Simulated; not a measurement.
**LiGaO2: do energies and stresses tell the same story?**

Level of theory: DFT r2SCAN, scalar-relativistic, plane waves, PAW.

Plane waves to 500 eV, a k mesh through Γ of 9×9×9 on the computed 4-atom cell and Gaussian smearing (0.02 eV); no spin polarisation.

Relaxed cell: R-3m, a = 2.908 Å, b = 2.908 Å, c = 14.409 Å, α = 90.00°, β = 90.00°, γ = 120.00°, 4 atoms in the primitive cell. Whether it is the stable form of this composition wasn't checked.

Energies at zero smearing and pressures from the stress tensor, at volumes with shape and atoms relaxed:
```tsv
V (Å³/atom)	E − E(first) (meV/atom)	P (GPa)
8.265	0.00	9.56
8.529	-11.35	4.37
8.792	-14.84	-0.01
9.056	-11.65	-3.75
9.320	-2.77	-6.94
```

Check P = −dE/dV between neighbouring volumes, and get the bulk modulus from the pressures alone.

With 1 eV/Å³ = 160.2 GPa:
```tsv
middle V (Å³/atom)	−ΔE/ΔV (GPa)	mean P (GPa)
8.397	6.896	6.967
8.661	2.121	2.185
8.924	-1.938	-1.878
9.188	-5.395	-5.344
```

The two differ by 0.07 GPa at most. The mean of two end pressures misses the average over a step by about ΔV² P″/12, up to 0.08 GPa here; with that taken off 0.01 GPa remains. Around V = 8.792 Å³/atom, the two neighbours give B = −V ΔP/ΔV = 8.792 × 8.12 / 0.528 = 135.4 GPa, against B0 = 135.1 GPa from the Birch–Murnaghan fit of the energies.

Cost: 6 runs of about 3.2 core-minutes in all, on Arm Neoverse V2 (shared hosts).